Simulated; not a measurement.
The geometry is COD entry 9008622, unchecked; take it as a test cell. The listed cell was then made from it by scaling, straining or moving an atom.

CsH: DFT, PBE, all-electron LAPW, scalar-relativistic.

The relaxation starts from this cell:

```
CELL_PARAMETERS angstrom
0.00000 3.12292 3.12292
3.12292 0.00000 3.12292
3.12292 3.12292 0.00000
ATOMIC_POSITIONS crystal
Cs 0.00000 0.00000 0.00000
H 0.50000 0.50000 0.50000
```

Output:

```
The last accepted step is kept in <dir> (removed where the run ends without a failure and the disk answers)
LAPW: plane waves up to 5.353 Å⁻¹, error target 1.0e-3 eV per atom; small_component_spin mean_spin; H in spheres of 1.196 Å, 1 of its electrons in bands, Dirac shells []; Cs in spheres of 1.833 Å, 25 of its electrons in bands, Dirac shells []
Engine: dft
Pseudopotentials: kind: all_electron
Pseudopotential: Cs, LAPW, valence charge 25, Koelling and Harmon's equation, gaussian nucleus
Pseudopotential: H, LAPW, valence charge 1, Koelling and Harmon's equation, gaussian nucleus
Functional definition: PBE
  parameter kappa = 0.804
  parameter beta = 0.06672455060314922
  exchange = pbe_x(kappa = kappa, mu = beta*pi^2/3)
  correlation = pbe_c(beta = beta)
Crystal: 2 atoms, lattice volume = 60.913 Å³
Basis set: ecut = 109.15902429736585 eV, 169 PW (Γ), exchange–correlation at level 2
Bands: 17, of which v1, the nominal top of the filled ones, is band 13 counted from 1 (12 counted from 0)
Symmetry: 48 space group operations
Space group: Fm-3m (ITA 225), of the structure as read, at distance tolerance 3.9e-5 Å
k-points: 20 of 343
Non-local potential: Cs, projectors of the file, none
Non-local potential: H, projectors of the file, none
Initial density: superposition of atomic densities (chi_scale 0.1, normalization cell, long waves kept (reshape's long-wave potential 0.00 eV rms))
Initial wavefunctions: plane waves of lowest kinetic energy (no species holds an atomic orbital)
Functional: x = pbe(κ = 0.804, μ = 0.2195149727645171), c = pbe(β = 0.06672455060314922)
iter 1 solved again at ethr=4.65e-3 eV; its pass at ethr=1.00e-1 eV (dr2=1.21e0 eV) is discarded
SCF iter   1: F=—  HF=-211902.584406 eV  |F-HF|=—  |Δ(HF+E_count)|=         —  Δρ=2.93e-2  dr2=1.21e0  ethr=4.65e-3  ⟨swp⟩=2.1  Hψ=2152  notcnv=0
preconditioner: auto → none  [insulator: Δε(μ)=4.172 eV  Ē_g=11.418 eV  σ=0.020 eV  W_gap=1.00  n_scr=14 (ndim 8)  ℏωp=13.5 eV  f_vac=0.000  D(μ)=0.00/eV (n_scr^D=0)  ε∞_Penn≈2.4]
iter 2 solved again at ethr=2.37e-4 eV; its pass at ethr=4.65e-3 eV (dr2=6.16e-2 eV) is discarded
SCF iter   2: F=—  HF=-211901.717286 eV  |F-HF|=—  |Δ(HF+E_count)|=   8.67e-1  Δρ=6.44e-3  dr2=6.15e-2  ethr=2.37e-4  ⟨swp⟩=2.1  Hψ=1863  notcnv=0
SCF iter   3: F=—  HF=-211901.722653 eV  |F-HF|=—  |Δ(HF+E_count)|=         —  Δρ=1.80e-3  dr2=4.28e-3  ethr=2.37e-4  ⟨swp⟩=3.0  Hψ=1224  notcnv=0
the basis was enlarged: its passes take 79.2 KiB over the memory plan, 1 of 1 planned eigensolver slots
SCF iter   4: F=—  HF=-211901.729015 eV  |F-HF|=—  |Δ(HF+E_count)|=   6.36e-3  Δρ=4.24e-4  dr2=2.32e-4  ethr=1.65e-5  ⟨swp⟩=3.0  Hψ=1262  notcnv=0
SCF iter   5: F=—  HF=-211901.729385 eV  |F-HF|=—  |Δ(HF+E_count)|=   3.70e-4  Δρ=5.41e-5  dr2=3.59e-6  ethr=8.93e-7  ⟨swp⟩=3.0  Hψ=1233  notcnv=0
SCF iter   6: F=-211901.729395 eV  HF=-211901.729394 eV  |F-HF|=3.20e-7  |Δ(HF+E_count)|=   8.83e-6  Δρ=8.32e-6  dr2=6.84e-8  ethr=1.38e-8  ⟨swp⟩=3.0  Hψ=1157  notcnv=0
SCF 1 converged in 6 iterations: F = -211901.729395 eV  dr2 = 6.84e-8
relax step   1: F+E_penalty+E_count = -211901.72939465 eV  Δ(F+E_penalty+E_count) = +0.000e0 eV  max|allowed force component| = 2.465e-31 eV/Å  Δτ_max = 0.0000 Å  P = +0.958 GPa  Ω = 60.913 Å³  (6 SCF iters, accepted)
Crystal: 2 atoms, lattice volume = 63.776 Å³
Basis set: ecut = 105.86779198584463 eV, 169 PW (Γ), exchange–correlation at level 2
Initial density: handed on by an earlier stage of this run
Initial wavefunctions: those handed on with the density
iter 1 solved again at ethr=5.72e-9 eV; its pass at ethr=1.00e-1 eV (dr2=1.49e-6 eV) is discarded
SCF iter   1: F=—  HF=-211901.741626 eV  |F-HF|=—  |Δ(HF+E_count)|=         —  Δρ=4.53e-5  dr2=1.66e-6  ethr=5.72e-9  ⟨swp⟩=6.5  Hψ=2294  notcnv=0
preconditioner: auto → none  [insulator: Δε(μ)=2.557 eV  Ē_g=11.487 eV  σ=0.020 eV  W_gap=1.00  n_scr=14 (ndim 8)  ℏωp=13.2 eV  f_vac=0.176  D(μ)=0.00/eV (n_scr^D=0)  ε∞_Penn≈2.3]
SCF iter   2: F=—  HF=-211901.741610 eV  |F-HF|=—  |Δ(HF+E_count)|=   1.61e-5  Δρ=2.01e-5  dr2=3.08e-7  ethr=5.72e-9  ⟨swp⟩=3.0  Hψ=1174  notcnv=0
iter 3 solved again at ethr=7.09e-11 eV; its pass at ethr=1.18e-9 eV (dr2=1.84e-8 eV) is discarded
SCF iter   3: F=—  HF=-211901.741610 eV  |F-HF|=—  |Δ(HF+E_count)|=   1.70e-7  Δρ=5.94e-6  dr2=1.84e-8  ethr=7.09e-11  ⟨swp⟩=2.0  Hψ=1830  notcnv=0
SCF iter   4: F=-211901.741610 eV  HF=-211901.741610 eV  |F-HF|=1.82e-8  |Δ(HF+E_count)|=   1.86e-7  Δρ=1.60e-6  dr2=1.81e-9  ethr=7.09e-11  ⟨swp⟩=3.1  Hψ=1185  notcnv=0
SCF 2 converged in 4 iterations: F = -211901.741610 eV  dr2 = 1.81e-9
relax step   2: F+E_penalty+E_count = -211901.74161010 eV  Δ(F+E_penalty+E_count) = -1.222e-2 eV  max|allowed force component| = 1.037e-31 eV/Å  Δτ_max = 0.0000 Å  P = +0.428 GPa  Ω = 63.776 Å³  (4 SCF iters, accepted)
Crystal: 2 atoms, lattice volume = 66.290 Å³
Basis set: ecut = 103.17370149665867 eV, 169 PW (Γ), exchange–correlation at level 2
iter 1 solved again at ethr=5.28e-9 eV; its pass at ethr=1.00e-1 eV (dr2=1.37e-6 eV) is discarded
SCF iter   1: F=—  HF=-211901.745235 eV  |F-HF|=—  |Δ(HF+E_count)|=         —  Δρ=3.33e-5  dr2=6.21e-7  ethr=5.28e-9  ⟨swp⟩=6.5  Hψ=2280  notcnv=0
preconditioner: auto → none  [insulator: Δε(μ)=2.593 eV  Ē_g=11.440 eV  σ=0.020 eV  W_gap=1.00  n_scr=14 (ndim 8)  ℏωp=12.9 eV  f_vac=0.188  D(μ)=0.00/eV (n_scr^D=0)  ε∞_Penn≈2.3]
SCF iter   2: F=—  HF=-211901.745227 eV  |F-HF|=—  |Δ(HF+E_count)|=   8.12e-6  Δρ=1.88e-5  dr2=3.33e-7  ethr=2.39e-9  ⟨swp⟩=3.0  Hψ=1181  notcnv=0
iter 3 solved again at ethr=7.10e-11 eV; its pass at ethr=1.28e-9 eV (dr2=1.85e-8 eV) is discarded
SCF iter   3: F=—  HF=-211901.745228 eV  |F-HF|=—  |Δ(HF+E_count)|=   1.14e-6  Δρ=5.14e-6  dr2=1.84e-8  ethr=7.10e-11  ⟨swp⟩=2.0  Hψ=1834  notcnv=0
SCF iter   4: F=-211901.745228 eV  HF=-211901.745228 eV  |F-HF|=2.93e-8  |Δ(HF+E_count)|=   2.43e-7  Δρ=1.91e-6  dr2=3.59e-9  ethr=7.10e-11  ⟨swp⟩=3.4  Hψ=1187  notcnv=0
SCF 3 converged in 4 iterations: F = -211901.745228 eV  dr2 = 3.59e-9
relax step   3: F+E_penalty+E_count = -211901.74522839 eV  Δ(F+E_penalty+E_count) = -3.618e-3 eV  max|allowed force component| = 4.437e-31 eV/Å  Δτ_max = 0.0000 Å  P = +0.045 GPa  Ω = 66.290 Å³  (4 SCF iters, accepted)
iter 1 solved again at ethr=3.73e-10 eV; its pass at ethr=1.00e-1 eV (dr2=9.71e-8 eV) is discarded
SCF iter   1: F=—  HF=-211901.745230 eV  |F-HF|=—  |Δ(HF+E_count)|=         —  Δρ=1.91e-6  dr2=3.79e-9  ethr=3.73e-10  ⟨swp⟩=9.2  Hψ=2266  notcnv=0
preconditioner: auto → none  [insulator: Δε(μ)=2.592 eV  Ē_g=11.437 eV  σ=0.020 eV  W_gap=1.00  n_scr=14 (ndim 8)  ℏωp=12.9 eV  f_vac=0.188  D(μ)=0.00/eV (n_scr^D=0)  ε∞_Penn≈2.3]
SCF iter   2: F=-211901.745226 eV  HF=-211901.745226 eV  |F-HF|=1.14e-8  |Δ(HF+E_count)|=   4.16e-6  Δρ=1.07e-6  dr2=1.05e-9  ethr=1.46e-11  ⟨swp⟩=3.4  Hψ=1208  notcnv=0
SCF 4 converged in 2 iterations: F = -211901.745226 eV  dr2 = 1.05e-9
relax step   4: F+E_penalty+E_count = -211901.74522585 eV  Δ(F+E_penalty+E_count) = +2.534e-6 eV  max|allowed force component| = 4.273e-31 eV/Å  Δτ_max = 0.0000 Å  P = +0.045 GPa  Ω = 66.290 Å³  stress off target by 4.47e-2 GPa  SCF on the basis re-selected at this cell (its energy is not comparable with the rows above)  (2 SCF iters)
basis re-selected at this cell: Δ(F+E_penalty+E_count) = +2.534e-6 eV, ΔP = +0.000 GPa vs the last step (what re-selecting the basis moved, after the strain that the cell walked since its last selection, with what the two solves' SCF thresholds leave and, on support functions, any second-order correction that the steps lacked; it is no measure of the basis error at this ecutwfc). This SCF's stress stands 4.47e-2 GPa from its target on what of the cell is left free (relax.cell.stress_tol is 5.00e-2 GPa) and its largest allowed force component is 4.27e-31 eV/Å (relax.f_tol is 5.00e-3 eV/Å): within both
SCF converged after 2 iterations
Free energy (F): -211901.745226 eV
Harris-Foulkes:  -211901.745226 eV  (|F-HF|=1.14e-8)
Internal energy: -211901.745226 eV  (E = F + TS)
E sigma→0 (E₀):  -211901.745226 eV
Fermi energy:    6.186909 eV
--- Per-component energies (eV) ---
  E_band       = -1582.822670
  E_kinetic    = 225266.348094
  E_xc         = -5250.719842
  E_electrostatic = -431917.373478  (all electrons and nuclei)
  E_smearing   = -0.000000  (= −TS)
  E_closure    = 0.000000  (closes the sum)
  E_atoms      = -211897.201412  (free atoms, spherical and without spin; not in F)
  Σ components = -211901.745226   (vs F -211901.745226, Δ=0.00e0)
  Basis errors (estimates in eV, not in F): energy 3.5e-4 per atom: plane waves 3.0e-4 (1.6e-4 summed), levels above the bands 3.0e-95, relativity 2.5e-8, radial functions 4.8e-5, core shells 7.4e-7; eigenvalues (radial functions only) 6.3e-5; not estimated: angular momenta, meshes, grids; target (lapw.basis_error) 1.0e-3; muffin-tin radii H 1.231 Å, Cs 1.885 Å
--- Forces (eV/Å), atoms counted from 1 ---
  atom   1  Cs    -0.00000000    -0.00000000     0.00000000
  atom   2  H      0.00000000     0.00000000    -0.00000000
  max |Σ_I F_I| component: 1.97e-31 eV/Å
--- Stress (GPa, compression-positive) ---
        0.044652      -0.000000      -0.000000
       -0.000000       0.044652       0.000000
       -0.000000       0.000000       0.044652
  P = ⅓ Tr σ = 0.0447 GPa (0.447 kbar)
--- Relaxed structure (3 steps of the walk, 3 accepted, 1 SCFs on fresh bases) ---
  F+E_penalty+E_count = -211901.74522585 eV   max|allowed force component| = 4.273e-31 eV/Å   (the final SCF, on the basis selected at the relaxed cell)
  cell:  # Å, volume = 66.2901 Å³
    - [-1.082766556990313e-34, 3.212227141330436, 3.212227141330436]
    - [3.212227141330436, -3.566760423026913e-34, 3.212227141330436]
    - [3.212227141330436, 3.212227141330436, -1.8470723619246515e-34]
  atoms:
    - { symbol: Cs, position: [1.927212379581432e-36, -9.636061897865535e-37, -4.8180309489704505e-36] }
    - { symbol: H, position: [0.49999999999999994, 0.49999999999999994, 0.49999999999999994] }
```

Run time: the run behind this (2 atoms in its input) took 5.9 s on one thread (processor not recorded). Launch command: `dft run input.yaml --threads 1 --pin off --max-ram 2048MiB --backend cpu --events-out ev --progress --plain --runs-dir out`. The program was a development build.
